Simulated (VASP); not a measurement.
## SnP under changes of volume

One of the cells (21.899 Å³/atom); the others are scaled copies at fixed shape and fractional positions:

```
Sn P
1.0
     0.00000    2.79774    2.79774
     2.79774    0.00000    2.79774
     2.79774    2.79774    0.00000
Sn P
1 1
Direct
  0.50000 0.50000 0.50000
  0.00000 0.00000 0.00000
```

The cell comes from a database or a generator and needn't be the stable form of this composition.

* Program: VASP 6.6.1
* Functional: PBE
* Potentials or basis: VASP PAW PBE potentials, release 64 (Sn_d, P)
* Cutoff: 520 eV
* k mesh: 8 × 8 × 8
* Occupations: fermi-dirac, width 0.05 eV
* Spin: no spin polarisation

```tsv
volume (Å³/atom)	energy over the lowest point (meV/atom)	pressure (GPa)
20.181	?	?
20.611	17.54	4.8
21.040	7.10	2.9
21.899	0.00	-0.2
22.328	2.04	-1.4
22.758	7.23	-2.6
```

What does the run at 20.181 Å³/atom give?

Energy over the lowest point 33.38 meV/atom; pressure 6.9 GPa.

Worked out: A Birch-Murnaghan fit of order 3 (a polynomial in V^(-2/3)) to the other rows has its minimum at 21.85 Å³/atom with B0 = V·E''(V) = 69 GPa and B' = 6.6. It gives 33.55 meV/atom at 20.181 Å³/atom, against the run's 33.38, and -dE/dV = 7.1 GPa, against 6.9.

Energies are extrapolated to zero smearing.

Timing: 6 timed runs behind this (PBE equation of state; inputs of 2 atoms) needed 14 to 17 s of wall time each (median 16 s), on one MPI rank of Intel Xeon 6975P-C (Granite Rapids). Launch command: `mpirun -np 1 vasp_std > vasp.out`. The hosts were shared with other jobs, which can slow a run.
